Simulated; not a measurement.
# HfS2: single point with RPBE

Crystal: HfS2.

```xyz
3
Lattice="3.6397 0.0000 0.0000 -1.8198 3.1520 0.0000 0.0000 0.0000 6.0556" Properties=species:S:1:pos:R:3 pbc="T T T"
Hf    0.0000    0.0000    0.0000
S     0.0000    2.1014    1.4294
S     1.8198    1.0507    4.6262
```

The cell is a database's computed one.

```yaml
Program: an electronic-structure code
Task: single point
Functional: RPBE
Potentials_or_basis: built-in PAW
Cutoff: "420 eV (not typed: the program's choice for these potentials)"
k_mesh: 8 × 8 × 5
Occupations: gaussian, width 0.05 eV
Spin: no spin polarisation
```

* Pressure: 4.2 GPa
* Largest force: 0.325 eV/Å
* Band gap on the k mesh: 1.27 eV, indirect (least direct gap 1.99 eV)

Forces in eV/Å, atoms in the order of the input:
```
Hf   0.000  0.000  0.000
S    0.000  0.000  0.325
S    0.000  0.000 -0.325
```

Stress tensor (GPa, compression positive):
```
3.97 0.00 0.00
0.00 3.97 0.00
0.00 0.00 4.68
```

Levels at points of the mesh, in eV from the valence-band top:
| k point | band 15 | band 16 | band 17 | band 18 | band 19 | band 20 | band 21 | band 22 | band 23 |
| --- | --- | --- | --- | --- | --- | --- | --- | --- | --- |
| (0.00, 0.00, 0.00) | -2.75 | -2.75 | -0.05 | -0.04 | -0.04 | 2.09 | 2.09 | 2.79 | 5.61 |
| (0.00, -0.50, 0.00) | -2.83 | -2.44 | -2.36 | -1.72 | -1.23 | 1.39 | 4.14 | 4.15 | 6.49 |

Run time: 2.9 s on 2 threads of Intel(R) Xeon(R) Processor @ 2.70GHz, with other jobs on the host, peak memory 0.41 GiB.

The gap isn't set beside the measured one, since this odd mesh misses points on the zone boundary.

Caveat: odd divisions of the mesh miss points on the zone boundary, where band edges often lie, so the gap on the mesh can be too wide; spin-orbit coupling is left out, which moves the levels of the heavy elements; this functional lacks dispersion, which binds the layers, so the pressure and a relaxed spacing across them are unreliable; the PAW data sets come from PBE, with cores solved anew for the run's functional, which leaves a small shift of forces and pressure.
